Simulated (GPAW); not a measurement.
# Al2Os (I4/mmm) in GPAW: equation of state

Aim: energy against volume of Al2Os in PBE, for its equilibrium volume and stiffness.

Program: GPAW 26.7.0. These are calculated values, not measurements. Logs are shortened: lines on timing, memory, paths and dates and some standing lists are left out, and cuts for length are marked. The log counts tension as positive stress, the text compression.

**1. The structure**

It takes space group I4/mmm (No. 139, tetragonal). The conventional cell has a = 3.155 Å, b = 3.155 Å, c = 8.303 Å, α = 90.00°, β = 90.00°, γ = 90.00°. Around Os (site symmetry 4/mmm) lie 10 Al at 2.60 to 2.81 Å. Al (site symmetry 4mm) is surrounded by 5 Os at 2.60 to 2.81 Å and 5 Al at 2.67 to 2.68 Å.

The cell comes from a database or a generator and needn't be the stable form of this composition.

**2. Equation of state, PBE**

File run.py:

```python
from ase import Atoms
from ase.eos import EquationOfState
from ase.io import Trajectory
from ase.units import GPa
from gpaw import GPAW, PW

atoms = Atoms(['Os', 'Al', 'Al'],
              cell=[[-1.5776634096, 1.5776634096, 4.1512701384],
                    [1.5776634096, -1.5776634096, 4.1512701384],
                    [1.5776634096, 1.5776634096, -4.1512701384]],
              scaled_positions=[[0.0, 0.0, 0.0],
                                [0.66133186, 0.66133186, 0.0],
                                [0.33866814, 0.33866814, 0.0]],
              pbc=True)

traj = Trajectory('eos.traj', 'w')
volumes, energies = [], []
for x in [0.94, 0.96, 0.98, 1.0, 1.02, 1.04, 1.06]:
    a = atoms.copy()
    a.set_cell(atoms.cell * x**(1 / 3), scale_atoms=True)
    calc = GPAW(mode=PW(600),
                xc='PBE',
                kpts={'size': (12, 12, 12), 'gamma': True},
                occupations={'name': 'fermi-dirac', 'width': 0.05},
                nbands=21,
                convergence={'density': 1e-05, 'energy': 1e-05},
                maxiter=150,
                txt=f'eos-{x:.2f}.txt')
    a.calc = calc
    energies.append(a.get_potential_energy(force_consistent=True))
    volumes.append(a.get_volume())
    p = -a.get_stress()[:3].mean() / GPa
    calc.write(f'eos-{x:.2f}.gpw')
    traj.write(a)
    print(f'{x:.2f} {volumes[-1]:10.4f} A^3 {energies[-1]:14.6f} eV {p:9.3f} GPa', flush=True)

v0, e0, B = EquationOfState(volumes, energies, eos='birchmurnaghan').fit()
print(f'V0 = {v0:.4f} A^3, E0 = {e0:.6f} eV, B0 = {B / GPa:.2f} GPa')
```

Potentials or basis: GPAW PAW data sets (gpaw-data 1.2.1), pw.

Started as:

```bash
$ OMP_NUM_THREADS=1 python run.py
```

The log of the run:

```text
__  _  _
 | _ |_)|_||  |
 |__||  | ||/\| - 26.7.0

Input parameters:
  mode=PW(ecut=600.0),
  convergence={'density': 1e-05, 'energy': 1e-05},
  kpts=MonkhorstPack(size=(12, 12, 12), gamma=True),
  maxiter=150,
  nbands=21,
  occupations=Occupations(name='fermi-dirac', width=0.05),
  xc=XC(name='PBE')

Diagonalizing LCAO Hamiltonian
Converting LCAO to pw mode

       Al

       Al

       Os

Atoms  # Å, Bohr magnetons
|   | symbol |        x |        y |        z |    initial magnetic moments |
|---|--------|----------|----------|----------|-----------------------------|
| 0 |     Os | 0.000000 | 0.000000 | 0.000000 | ( 0.0000,  0.0000,  0.0000) |
| 1 |     Al | 0.000000 | 0.000000 | 5.378647 | ( 0.0000,  0.0000,  0.0000) |
| 2 |     Al | 0.000000 | 0.000000 | 2.754406 | ( 0.0000,  0.0000,  0.0000) |

Unit cell  # Å
| periodic |         x |         y |         z |  lengths |     angles |
|----------|-----------|-----------|-----------|----------|------------|
|      yes | -1.545457 |  1.545457 |  4.066527 | 4.616656 | 140.884497 |
|      yes |  1.545457 | -1.545457 |  4.066527 | 4.616656 | 140.884497 |
|      yes |  1.545457 |  1.545457 | -4.066527 | 4.616656 |  56.512746 |

Number of symmetries: 16
Symmetry operations  # r_c * U_cc + t_c -> r_c
|    | kind |            matrix            |
|----|------|------------------------------|
|  0 |  σ   |  1, 1, 1,  0, 0,-1,  0,-1, 0 |
|  1 |  C4  |  1, 1, 1,  0, 0,-1, -1, 0, 0 |
|  2 |  E   |  1, 0, 0,  0, 1, 0,  0, 0, 1 |
|  3 |  σ   |  1, 0, 0,  0, 1, 0, -1,-1,-1 |
|  4 |  σ   |  0, 1, 0,  1, 0, 0,  0, 0, 1 |
|  5 |  C2  |  0, 1, 0,  1, 0, 0, -1,-1,-1 |
|  6 |  C2  |  0, 0, 1, -1,-1,-1,  1, 0, 0 |
|  7 |  S4  |  0, 0, 1, -1,-1,-1,  0, 1, 0 |
|  8 |  C4  |  0, 0,-1,  1, 1, 1,  0,-1, 0 |
|  9 |  σ   |  0, 0,-1,  1, 1, 1, -1, 0, 0 |
| 10 |  σ   |  0,-1, 0, -1, 0, 0,  1, 1, 1 |
| 11 |  C2  |  0,-1, 0, -1, 0, 0,  0, 0,-1 |
| 12 |  C2  | -1, 0, 0,  0,-1, 0,  1, 1, 1 |
| 13 |  i   | -1, 0, 0,  0,-1, 0,  0, 0,-1 |
| 14 |  S4  | -1,-1,-1,  0, 0, 1,  1, 0, 0 |
| 15 |  C2  | -1,-1,-1,  0, 0, 1,  0, 1, 0 |

BZ-sampling:
  Number of BZ points: 1728
  Number of IBZ points: 163

  Monkhorst-Pack size: [12, 12, 12]
  Monkhorst-Pack shift: [0.041666666666666664, 0.041666666666666664, 0.041666666666666664]

K-points  # in reciprocal-cell coordinates
|     |                                coordinates |     weight |
|-----|--------------------------------------------|------------|
|   0 | ( -0.00000000,  -0.00000000,  -0.00000000) | 0.00057870 |
|   1 | (  0.08333333,  -0.08333333,  -0.00000000) | 0.00231481 |
|   2 | (  0.08333333,  -0.08333333,   0.08333333) | 0.00231481 |
|   3 | (  0.08333333,  -0.00000000,  -0.00000000) | 0.00462963 |
|   4 | (  0.08333333,   0.08333333,  -0.08333333) | 0.00115741 |
|   5 | (  0.16666667,  -0.16666667,  -0.00000000) | 0.00231481 |
|   6 | (  0.16666667,  -0.16666667,   0.08333333) | 0.00462963 |
|   7 | (  0.16666667,  -0.16666667,   0.16666667) | 0.00231481 |
|   8 | (  0.16666667,  -0.08333333,  -0.00000000) | 0.00925926 |
|   9 | (  0.16666667,  -0.08333333,   0.08333333) | 0.00462963 |
| ... |                                            |            |
| 162 | (  0.50000000,   0.50000000,   0.50000000) | 0.00057870 |

Plane wave coefficients: 1316
Cutoff: 600.0 eV

Spin-components: 1 (collinear spins)
Bands:           21
Projectors:      16
Spin-degeneracy: 2
Datatype:        complex128

Parallelization:
  kpt:    1
  domain: 1
  band:   1

Density:
  Valence electrons: 20.0
  Components: 1
  Grid points: [27 27 27]
  Charge: 0.0  # |e|

Potential:
  Grid points: [27 27 27]

species:
  Os:
    name:    Osmium
    Z:       76.0
    valence: 14
    core:    62
    charge:  0.0  # [|e|]
    compensation charges:
      type: gauss
      rc: 0.39  # [Å]
      lmax: 2
    cutoffs:
      filter: 2.36  # [Å]
      core: 2.55  # [Å]
    projectors
    | kind |    occ | energy [eV] | rcut [Å] |
    |------|--------|-------------|----------|
    |   6s |  2.000 |      -6.125 |    1.349 |
    |   5p |  6.000 |     -50.878 |    1.397 |
    |   6p |  0.000 |      -1.276 |    1.397 |
    |   5d |  6.000 |      -6.274 |    1.244 |
    |    s |        |      21.086 |    1.349 |
    |    d |        |      20.938 |    1.244 |

    Using partial waves for Os as LCAO basis

  Al:
    name:    Aluminium
    Z:       13.0
    valence: 3
    core:    10
    charge:  0.0  # [|e|]
    compensation charges:
      type: gauss
      rc: 0.34  # [Å]
      lmax: 2
    cutoffs:
      filter: 1.91  # [Å]
      core: 2.36  # [Å]
    projectors
    | kind |    occ | energy [eV] | rcut [Å] |
    |------|--------|-------------|----------|
    |   3s |  2.000 |      -7.753 |    1.085 |
    |   3p |  1.000 |      -2.712 |    1.085 |
    |    s |        |      19.459 |    1.085 |
    |    p |        |      24.499 |    1.085 |
    |    d |        |       0.000 |    1.085 |

    Using partial waves for Al as LCAO basis

Reference energy: -482130.803568  # eV

eigensolver:
  PPCG
  Converge bands: occupied
  niter=2

density mixing:
  MSR1-Mixer
  Pratt-step length: 0.05
  Maximum mixing coefficient: 0.75
  Old densities: 10
  SVD Regularization: 0.005
  Good broyden scale: 1.0
  Trust region scale: 1.0
  Backstep threshold: 4.0
  History deletion threshold: 6.0
  Fourier metric: weight=20.0, sigma=0.015

occupation numbers:
  Fermi-Dirac:
    width: 0.0500  # eV

poisson solver:
  ecut: 4800.0  # eV

xc functional:
  name: PBE with 2 nearest neighbor stencil

convergence criteria:
- Maximum integral of absolute [dens]ity change: 1e-05 electrons / valence electron
- Maximum [total energy] change in last 3 cyles: 1e-05 eV / valence electron
- Maximum integral of absolute [eigenst]ate change: 4e-08 eV^2 / valence electron
maximum number of iterations: 150

SCF iterations
|iter     | |      energy | eigst |  dens |
|---------|-|-------------|-------|-------|
|iter:   1| |  -20.099909 | +0.38 |       |
|iter:   2| |  -20.085674 | -2.47 | -1.13 |
|iter:   3| |  -20.035385 | -2.08 | -1.16 |
|iter:   4| |  -20.045074 | -2.75 | -1.73 |
|iter:   5| |  -20.043018 | -3.49 | -2.27 |
|iter:   6| |  -20.043362 | -4.06 | -2.45 |
|iter:   7| |  -20.043372 | -5.82 | -3.38 |
|iter:   8| |  -20.043372c| -7.29 | -4.07 |
|iter:   9| |  -20.043372c| -7.96c| -4.59 |
|iter:  10| |  -20.043372c| -8.33c| -5.40c|

Converged in 10 steps
Energy contributions relative to reference atoms: (reference = -482130.803568)

Energy contributions:
  Kinetic:          34.517348
  Coulomb:         -26.348534
  Zero:             -0.199596
  External:          0.000000
  Xc:              -28.012531
  Entropy:          -0.000118
  Spinorbit:         0.000000
  ----------------------------
  Free energy:     -20.043431
  Extrapolated:    -20.043372

dipole moment: (-10.758644, -10.758644, -0.544385)  # |e|*Ang

Fermi level: 11.873
Eigenvalues  # (at kpt = [-0.000, -0.000, -0.000])
| band index |      eig [eV] | occ [0-2] |
|------------|---------------|-----------|
|          0 |       -33.701 |     2.000 |
|        ... |               |           |
|          2 |       -33.555 |     2.000 |
|          3 |        -0.272 |     2.000 |
|          4 |         5.564 |     2.000 |
|          5 |         7.283 |     2.000 |
|          6 |         9.556 |     2.000 |
|          7 |         9.556 |     2.000 |
[... 8 lines left out ...]
|         16 |        19.620 |     0.000 |
|         17 |        23.370 |     0.000 |
|        ... |               |           |
|         20 |        30.303 |     0.000 |

Gap: 0.337 eV
Transition (v -> c):
  (s=0, k=14, n=9, [0.25, -0.25, -0.00]) -> (s=0, k=158, n=10, [0.50, 0.50, 0.17])
Direct/indirect transitions are different
Direct gap: 1.361 eV
Transition at: (s=0, k=55, n=9, [0.33, 0.17, 0.33])

Stress tensor  # eV/Ang^3
|         x |         y |         z |
|-----------|-----------|-----------|
| -0.123011 |  0.000000 |  0.000000 |
|  0.000000 | -0.123011 |  0.000000 |
|  0.000000 |  0.000000 | -0.127957 |

# Writing to eos-0.94.gpw (mode='')
```

eos-0.96.txt:

```text
SCF iterations
|iter     | |      energy | eigst |  dens |
|---------|-|-------------|-------|-------|
|iter:   1| |  -20.193867 | +0.37 |       |
|iter:   2| |  -20.179705 | -2.47 | -1.13 |
|iter:   3| |  -20.124678 | -2.11 | -1.16 |
|iter:   4| |  -20.134090 | -2.77 | -1.73 |
|iter:   5| |  -20.131476 | -3.47 | -2.25 |
[... 50 lines left out ...]
  (s=0, k=14, n=9, [0.25, -0.25, -0.00]) -> (s=0, k=158, n=10, [0.50, 0.50, 0.17])
Direct/indirect transitions are different
Direct gap: 1.321 eV
Transition at: (s=0, k=55, n=9, [0.33, 0.17, 0.33])

Stress tensor  # eV/Ang^3
|         x |         y |         z |
|-----------|-----------|-----------|
| -0.088932 |  0.000000 |  0.000000 |
|  0.000000 | -0.088932 |  0.000000 |
|  0.000000 |  0.000000 | -0.091543 |

# Writing to eos-0.96.gpw (mode='')
```

Run time: 18 min. Hardware: 1 thread of Arm Neoverse V1, shared host; peak memory 0.36 GiB.

What came out:

```yaml
Equilibrium_volume: 14.11 Å³/atom
Bulk_modulus_at_fixed_shape_and_positions: 194 GPa
Pressure_derivative_of_the_bulk_modulus: 4.4
```

Energy against volume, from the lowest point:
```tsv
volume (Å³/atom)	energy (meV/atom)
12.950	66.82
13.226	37.33
13.501	16.96
13.777	4.79
14.052	0.00
14.328	1.86
14.603	9.71
```

Caveat: the cell was scaled at fixed shape and fractional positions, which overstates the stiffness of a crystal with free parameters, most of all of layers and chains; the program warned that so skewed a cell can give wrong results.
